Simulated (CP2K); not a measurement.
Ba2N under changes of volume

One of the cells (35.028 Å³/atom); the others are scaled copies at fixed shape and fractional positions:

```
Ba N
1.0
     7.82857    0.00000    0.00000
     6.79181    3.89332    0.00000
     6.79181    1.80862    3.44773
Ba N
2 1
Direct
  0.73353 0.73353 0.73353
  0.26647 0.26647 0.26647
  0.00000 0.00000 0.00000
```

* Program: CP2K 2026.2
* Functional: PBE
* Potentials or basis: POTENTIAL_UZH Ba GTH-PBE-q10, N GTH-PBE-q5; TZVP-MOLOPT-PBE-GTH basis
* Density cutoff: 6123 eV
* k mesh: 8 × 8 × 8
* Occupations: fermi-dirac, width 0.05 eV
* Spin: no spin polarisation

```tsv
volume (Å³/atom)	energy over the lowest point (meV/atom)	pressure (GPa)	largest force (eV/Å)
32.926	23.47	2.8	0.381
33.627	12.81	2.0	0.250
34.327	5.52	1.3	0.128
35.028	1.31	0.6	0.013
35.729	0.00	0.0	0.094
36.429	1.20	-0.6	0.194
37.130	?	?	?
```

What does the run at 37.130 Å³/atom give?

Energy over the lowest point 4.77 meV/atom; pressure -1.1 GPa; largest force 0.289 eV/Å.

Worked out: A Birch-Murnaghan fit of order 3 (a polynomial in V^(-2/3)) to the other rows has its minimum at 35.74 Å³/atom with B0 = V·E''(V) = 30 GPa and B' = 3.5 at fixed shape and positions, which overstates the stiffness. It gives 4.81 meV/atom at 37.130 Å³/atom, against the run's 4.77, and -dE/dV = -1.1 GPa, against -1.1.

Energies are extrapolated to zero smearing.

Caveats: the basis of atomic orbitals isn't converged, which shifts pressures, moduli and gaps.

Cost: 7 timed runs behind this (PBE single point; inputs of 3 atoms) needed 3.2 to 4.6 min of wall time each (median 3.4 min), on one thread of AMD EPYC 9R14 (Zen 4). Launch command: `OMP_NUM_THREADS=1 cp2k.psmp -i ba2n_eos.inp -o ba2n_eos.out`. The hosts were shared, so the times are rough.
